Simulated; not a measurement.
Debugging a calculation of Ti₂O

The input below was meant for crystalline Ti₂O, with PBEsol, plane waves and PAW.

```yaml
crystal:
  lattice:
    - [2.9193980238, 0.0, 0.0]
    - [-1.4596990119, 2.5282728524, 0.0]
    - [0.0, 0.0, 4.713]
  atoms:
    - { symbol: Ti, position: [0.6666666667, 0.3333333333, 0.27874] }
    - { symbol: Ti, position: [0.3333333333, 0.6666666667, 0.72126] }
    - { symbol: O, position: [0.0, 0.0, 0.0] }
basis:
  ecutwfc: 420
kpoints:
  mp_grid: { grid: [18, 18, 10] }
hamiltonian:
  xc: pbesol
scf:
  occupations: { method: gaussian, width: 0.1 }
  n_extra_bands: 0
output:
  forces: true
  stress: true
  eigenvalues: true
```

Command:

```bash
dft run input.yaml --threads 1 --pin off --max-ram 2560MiB --backend cpu --events-out ev --progress --plain --runs-dir out
```

The program printed:

```text
Error: inconsistent input (scf.n_extra_bands, scf.occupations.method): n_bands = 15 leaves no empty band above the 15 bands per channel that the deck's 30 electrons occupy, and the occupations search for the Fermi level (a smearing at a finite width, or tetrahedra): a level found among occupied bands alone can fill a metal as an insulator …
```

**Question.** What is the cause?
A. Spin-orbit coupling without non-collinear spin
B. Fixed occupations on a metal
C. No empty bands beside a smearing
D. Starting moments far too small
E. A cutoff far under the potentials' need

**Answer.** C. A smearing spreads electrons over states above the Fermi level, and these must be among the bands solved. The cure is more bands.

The change to the input:

```diff
 scf:
-  n_extra_bands: 0
```

Result of the mended run: no gap, a pressure of 4.43 GPa.

The mended run took 28 s on 1 thread of Intel(R) Xeon(R) Processor @ 2.50GHz (Skylake/Cascade Lake), on a shared host, peak memory 0.47 GiB.